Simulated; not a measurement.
EuAl2Ga2:

```
Eu Ga Al
1.0
    -2.13615    2.13615    5.48061
     2.13615   -2.13615    5.48061
     2.13615    2.13615   -5.48061
Eu Ga Al
1 2 2
Direct
  0.00000 0.00000 0.00000
  0.38588 0.38588 0.00000
  0.61412 0.61412 0.00000
  0.25000 0.75000 0.50000
  0.75000 0.25000 0.50000
```

The cell is a database's computed one.

| Quantity | Value |
| --- | --- |
| Program | unnamed code |
| Task | relaxation of cell and atoms |
| Functional | PBEsol |
| Potentials or basis | built-in PAW |
| Cutoff | 420 eV (not typed: the program's choice for these potentials) |
| k mesh | 9 × 9 × 9 |
| Occupations | fermi-dirac, width 0.05 eV |
| Spin | collinear spin, ferromagnetic start |
| Starting moments | [7.0, 0.0, 0.0, 0.0, 0.0] μB |

At the start: volume 20.01 Å³/atom.

Problem. Where does the relaxation end?

Solution. It ends after 4 steps and the volume is 19.42 Å³/atom (-2.9 %); space group I4/mmm (No. 139, to 0.05 Å); moment 6.96 μB per cell.

Step by step:
```
step  energy change (eV)  largest force (eV/Å)  volume (Å³)
   1              0.0000                0.1610       100.04
   2             -0.0204                0.0525        97.23
   3             -0.0207                0.0013        97.12
   4             -0.0197                0.0013        97.12
```

Final structure:
```
Eu Ga Al
1.0
    -2.10911    2.10911    5.45792
     2.10911   -2.10911    5.45792
     2.10911    2.10911   -5.45792
Eu Ga Al
1 2 2
Direct
  0.00000 0.00000 0.00000
  0.38758 0.38758 0.00000
  0.61242 0.61242 0.00000
  0.25000 0.75000 0.50000
  0.75000 0.25000 0.50000
```

Caveat: the plane-wave basis is chosen anew once the cell has moved, so the energies of steps on either side of that aren't comparable; without U or exact exchange the f levels are misplaced, which can close gaps and shift moments and volumes; the PAW data sets come from PBE, with cores solved anew for the run's functional, which leaves a small shift of forces and pressure.

Time and hardware: the PBEsol cell relaxation behind this (5 atoms in its input) took 2.2 min of wall time on 2 threads of Intel Xeon Platinum 8375C (Ice Lake), with a peak memory of 0.72 GiB. Command: `dft run input.yaml --threads 2 --pin off --max-ram 5632MiB --backend cpu --events-out ev --progress --plain --runs-dir out`. The host was shared with other jobs. The program was a development build.
